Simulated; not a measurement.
Here is a calculation.

input.yaml

```yaml
crystal:
  lattice:
    - [4.5390002997, 0.0, 0.0]
    - [-2.2695001498, 3.9308895674, 0.0]
    - [0.0, 0.0, 26.829]
  atoms:
    - { symbol: Bi, position: [0.3333333333, 0.6666666666, 0.27954825] }
    - { symbol: Bi, position: [0.6666666667, 0.3333333334, 0.5] }
    - { symbol: Bi, position: [0.3333333333, 0.6666666666, 0.72045175] }
kpoints:
  mp_grid: { grid: [7, 7, 1] }
scf:
  occupations: { method: fermi_dirac, width: 0.05 }
hamiltonian:
  xc: pbe
  pseudopotentials: { kind: all_electron, lapw: { basis_error: 0.002 } }
output:
  forces: true
  stress: true
relax:
  f_tol: 0.005
  max_steps: 60
```

Potentials or basis: all-electron LAPW, scalar-relativistic.

Run with:

```sh
$ dft run input.yaml --threads 4 --pin off --max-ram 14336MiB --backend cpu --events-out ev --progress --plain --runs-dir out
```

Estimate the band gap on the k mesh.

none (metal or under the smearing width).

What does it give for the energy gained by relaxing?

1707.5 meV/atom.

Final structure:
```
CELL_PARAMETERS angstrom
4.53900 0.00000 0.00000
-2.26950 3.93089 0.00000
0.00000 0.00000 26.82900
ATOMIC_POSITIONS crystal
Bi 0.33333 0.66667 0.43772
Bi 0.66667 0.33333 0.50000
Bi 0.33333 0.66667 0.56228
```

Caveat: spin-orbit coupling is left out, which moves the levels of the heavy elements.

Run time: the PBE relaxation behind this (3 atoms in its input) took 12 min of wall time on 4 threads of AMD EPYC (Zen 3), with a peak memory of 1.2 GiB. The host was shared with other jobs. The program was a development build.
